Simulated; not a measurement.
# BeCo: under pressure

The task here is to estimate one member of a computed series from the others.

Program: an electronic-structure code. Level of theory: DFT r2SCAN, scalar-relativistic, plane waves, PAW. These are calculated values, not measurements.

1 further run of the same task is left out (set aside as unsound or not needed).

**The system as given**

Symmetry: Pm-3m, No. 221, cubic system. Conventional cell: a = 2.573 Å, b = 2.573 Å, c = 2.573 Å, α = 90.00°, β = 90.00°, γ = 90.00°. Be (site symmetry m-3m) has 8 Co at 2.23 Å in its first shell of neighbours. Co (site symmetry m-3m) has 8 Be at 2.23 Å in its first shell of neighbours.

Structure file:

```cif
data_structure
_symmetry_space_group_name_H-M 'P 1'
_symmetry_Int_Tables_number 1
_cell_length_a 2.5729
_cell_length_b 2.5729
_cell_length_c 2.5729
_cell_angle_alpha 90.000
_cell_angle_beta 90.000
_cell_angle_gamma 90.000
_cell_volume 17.03
loop_
_atom_site_label
_atom_site_type_symbol
_atom_site_fract_x
_atom_site_fract_y
_atom_site_fract_z
_atom_site_occupancy
Be1 Be 0.00000 0.00000 0.00000 1
Co1 Co 0.50000 0.50000 0.50000 1
```

This cell was relaxed beforehand with the same method: volume 8.52 Å³/atom, gap on the mesh none (metal), site moments up to 0.5 μB.

Set-up of the first run:

Contents of input.yaml:

```yaml
crystal:
  lattice:
    - [2.5810174112, 0.0, 0.0]
    - [0.0, 2.5810174112, 0.0]
    - [0.0, 0.0, 2.5810174112]
  atoms:
    - { symbol: Be, position: [0.0, 0.0, 0.0] }
    - { symbol: Co, position: [0.5, 0.5, 0.5], spin: 0.56 }
basis:
  ecutwfc: 500
kpoints:
  mp_grid: { grid: [16, 16, 16] }
hamiltonian:
  xc: r2scan
scf:
  occupations: { method: gaussian, width: 0.1 }
output:
  forces: true
  stress: true
  eigenvalues: true
  populations: true
magnetization:
  spin_polarized: true
relax:
  adjacent_minimum: "off"
  f_tol: 0.008
  max_steps: 50
  cell: { stress_tol: 0.08, p_target: -1.0 }
```

Command:

```bash
$ dft run input.yaml --threads 1 --pin off --max-ram 2560MiB --backend cpu --events-out ev --progress --plain --runs-dir out
```

Steps of the session up to this table: Relaxing at -1 GPa; Relaxing at 1 GPa; 4 GPa; Relaxing at 12 GPa; 25 GPa; 50 GPa; 90 GPa.

One table of the session follows, with a row left open; its other results are not shown here.

Lengths are those of the vectors of the cell that was run:

```
P (GPa)  V (Å³/atom)  a (Å)  b (Å)  c (Å)  ΔH (eV/atom)
     -1         8.56  2.577  2.577  2.577        -0.053
      0         8.52  2.573  2.573  2.573         0.000
      1         8.47  2.569  2.569  2.569         0.053
      4         8.36  2.557  2.557  2.557         0.211
     12         8.09  2.529  2.529  2.529         0.621
     25         7.73  2.491  2.491  2.491         1.262
     50            ?      ?      ?      ?             ?
     90         6.61  2.365  2.365  2.365         4.144
```

**Question.** Estimate the row for P (GPa) = 50.

Worked estimate for «V (Å³/atom)». A straight line through the neighbours (25, 7.73) and (90, 6.61) gives 7.73 + (6.61 − 7.73) × (50 − 25) / (90 − 25) = 7.30; a parabola fitted to 3 rows on both sides gives 7.17.

The run gave: V (Å³/atom): 7.20; a (Å): 2.433; b (Å): 2.433; c (Å): 2.433; ΔH (eV/atom): 2.425. In «V (Å³/atom)» the line misses by +0.10 and the parabola by -0.03.

ΔH is E + PV over the energy at zero pressure; a, b and c are the vectors of the computed cell. 

Caveats from the session: Other structures may take over in this range; these runs cannot find them. Other magnetic orders or occupations could lie lower; they were not searched in full.

Time and hardware: 8 timed runs behind this (inputs of 2 atoms) took 39 to 88 s of wall time each (median 60 s), on one thread of Arm Neoverse V2 or Intel Xeon at 2.7 GHz. Of these: r2SCAN cell relaxation, 88 s. The hosts were shared with other jobs. The program was a development build.
